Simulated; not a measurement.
Crystal: ThCo5.

```
Th Co
1.0
     4.99900    0.00000    0.00000
    -2.49950    4.32926    0.00000
     0.00000    0.00000    4.00150
Th Co
1 5
Direct
  0.00000 0.00000 0.00000
  0.66667 0.33333 0.00000
  0.33333 0.66667 0.00000
  0.00000 0.50000 0.50000
  0.50000 0.50000 0.50000
  0.50000 0.00000 0.50000
```

```yaml
Program: an electronic-structure code
Task: single point
Functional: PBE
Potentials_or_basis: built-in PAW
Cutoff: "420 eV (not typed: the program's choice for these potentials)"
k_mesh: 6 × 6 × 7
Occupations: fermi-dirac, width 0.05 eV
Spin: collinear spin, ferromagnetic start
Starting_moments: "[0.0, 2.0, 2.0, 2.0, 2.0, 2.0] μB"
```

On this cell: pressure -2.6 GPa; largest force under 0.003 eV/Å; net moment 6.27 μB per cell; site moments Th -0.21; Co +1.35, +1.46 μB; band gap on the k mesh none (metal or under the smearing width).

The same run follows on a disturbed copy (atoms moved at random, drawn with an rms of 0.05 Å):

```
CELL_PARAMETERS angstrom
4.99900 0.00000 0.00000
-2.49950 4.32926 0.00000
0.00000 0.00000 4.00150
ATOMIC_POSITIONS crystal
Th 0.01745 0.00908 0.01395
Co 0.67148 0.33182 0.99570
Co 0.34981 0.68351 0.00386
Co 0.00240 0.49531 0.50119
Co 0.50486 0.51077 0.47875
Co 0.50971 0.99923 0.50537
```

Problem. What changes?

Solution. The energy (extrapolated to zero smearing) moves by +9.6 meV/atom; pressure -2.2 GPa; largest force 0.787 eV/Å; net moment 6.26 μB per cell; site moments Th -0.20; Co +1.35, +1.34, +1.45 μB; band gap on the k mesh none (metal or under the smearing width).

Forces in eV/Å, atoms in the order of the input:
```
Th  -0.138 -0.138 -0.248
Co   0.003  0.016 -0.070
Co  -0.071 -0.010 -0.298
Co  -0.037  0.130  0.029
Co   0.314 -0.226  0.686
Co  -0.071  0.228 -0.099
```

Stress tensor (GPa, compression positive):
```
-2.57 -0.08 -0.02
-0.08 -2.73  0.02
-0.02  0.02 -1.17
```

Caveats: spin-orbit coupling is left out, which moves the levels of the heavy elements.

Time and hardware: of two timed runs behind this (PBE single point; inputs of 6 atoms), the shorter took 24 s of wall time and the longer 3.2 min, on 2 threads of Arm Neoverse V1. Launch command: `dft run input.yaml --threads 2 --pin off --max-ram 5120MiB --backend cpu --events-out ev --progress --plain --runs-dir out`. The hosts were shared, so the times are rough. The program was a development build.
